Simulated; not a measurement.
Computed with an electronic-structure code, DFT PBE, scalar-relativistic, plane waves, PAW. Settings: cutoff 420 eV, Γ-centred meshes spaced at most about 0.3 Å⁻¹ (2π included), Gaussian smearing. No spin polarisation.

All energies are static (0 K, no zero-point motion).

Two relaxed structures of LiH₃O₂:

1. Space group Cmcm (No. 63), orthorhombic, a = 9.750 Å, b = 6.868 Å, c = 3.432 Å. Around Li lie 2 H at 1.87 Å and 4 O at 2.10 Å; H on a site of symmetry m is surrounded by 1 O at 0.97 Å; H on a site of symmetry m2m is surrounded by 2 O at 1.20 Å, 2 Li at 1.87 Å and 2 H at 1.87 Å; around O lie 1 H at 0.97 Å, 1 H at 1.20 Å and 2 Li at 2.10 Å.

2. Space group C2/m (No. 12), monoclinic, a = 7.548 Å, b = 8.319 Å, c = 3.251 Å, β = 111.7°. Li has 4 O at 1.99 Å; H on a site of symmetry 1 has 1 O at 1.02 Å; H on a site of symmetry m has 1 O at 0.97 Å; O on a site of symmetry 2 is surrounded by 2 H at 1.02 Å and 2 Li at 1.99 Å; around O on a site of symmetry m lie 1 H at 0.97 Å, 2 H at 1.67 Å and 2 Li at 1.99 Å.

Task: Which would you expect to be lower, and how large is the difference?

Result: Cell 2 is lower, by 195 meV/atom. Cell 1 has space group Cmcm (No. 63), 9.6 Å³/atom and a gap of 4.03 eV on its mesh; cell 2 has space group C2/m (No. 12), 7.9 Å³/atom and a gap of 4.76 eV. The shortest distance is 0.97 Å (H–O) in cell 1 and 0.97 Å (H–O) in cell 2. Origin: cell 1, invented; cell 2, reached from a cell as deposited in COD, among other starts.

Weakly bound directions are ill-defined at this level, which has no dispersion term (Cmcm, C2/m), and this can change margins and order among such cells. Kohn–Sham gaps at this level usually fall short of measured ones. With hydrogen, zero-point motion can shift such differences by 10 meV/atom or more. Cells relaxed within their symmetry can be saddle points.
